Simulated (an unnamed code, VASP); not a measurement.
**One calculation of Re, two programs**

File INCAR:

```
ALGO     = Normal         # electronic algorithm
EDIFF    = 1E-6           # SCF threshold, eV
EDIFFG   = -0.005         # ionic threshold
ENCUT    = 600            # plane-wave cutoff, eV
GGA      = PS             # functional
IBRION   = 2              # ionic algorithm
ISIF     = 3              # what is computed and relaxed
ISMEAR   = 0              # smearing method
LASPH    = True           # aspherical terms in the spheres
LCHARG   = False          # write CHGCAR
LREAL    = False          # projectors in reciprocal space
LWAVE    = False          # write WAVECAR
NELM     = 80             # most SCF steps
NSW      = 100            # ionic steps
PREC     = Accurate       # precision mode
SIGMA    = 0.1            # smearing width, eV
```

Contents of KPOINTS:

```
k-points
0
Gamma
  18 18 18
```

POSCAR

```
Re
1.0
    0.0000000000      1.9390740229      1.9390740229
    1.9390740229      0.0000000000      1.9390740229
    1.9390740229      1.9390740229      0.0000000000
Re
1
Direct
    0.0000000000      0.0000000000      0.0000000000
```

Input for the unnamed code:

```yaml
crystal:
  lattice:
    - [0.0, 1.9390740243, 1.9390740243]
    - [1.9390740243, 0.0, 1.9390740243]
    - [1.9390740243, 1.9390740243, 0.0]
  atoms:
    - { symbol: Re, position: [0.0, 0.0, 0.0] }
basis:
  ecutwfc: 420
kpoints:
  mp_grid: { grid: [18, 18, 18] }
hamiltonian:
  xc: pbesol
scf:
  occupations: { method: gaussian, width: 0.1 }
output:
  forces: true
  stress: true
  eigenvalues: true
relax:
  adjacent_minimum: "off"
  f_tol: 0.005
  max_steps: 80
  cell: { stress_tol: 0.05 }
```

This isn't the form of Re at room conditions, which is hcp.

Alike in both runs: task relaxation of cell and atoms; functional PBEsol; k mesh 18 × 18 × 18; occupations gaussian, width 0.1 eV; no spin polarisation.

|  | VASP | unnamed code |
| --- | --- | --- |
| version | VASP 6.6.1 | unnamed code |
| potentials or method | VASP PAW PBE potentials, release 64 (Re) | scalar-relativistic, plane waves, PAW |
| plane-wave cutoff (eV) | 600 | 420 |
| valence electrons in the cell | 7 | 15 |

|  | VASP | unnamed code | unnamed code less VASP |
| --- | --- | --- | --- |
| gap on the k mesh at the Fermi level, each at its own relaxed structure (eV) | none | none | - |
| relaxed volume (Å³/atom) | 14.61 | 14.61 | -0.002 |
| relaxed cell length with the largest relative difference (Å) | 2.744 | 2.744 | -0.0001 |

A gap of «none» marks a metal or a gap that the smearing closes. The two sets of potentials don't hold the same shells in valence.

Caveats: the PAW data sets were made with another functional, which shifts forces and pressure a little (VASP). Spin-orbit coupling is left out, which matters for the levels of Re.
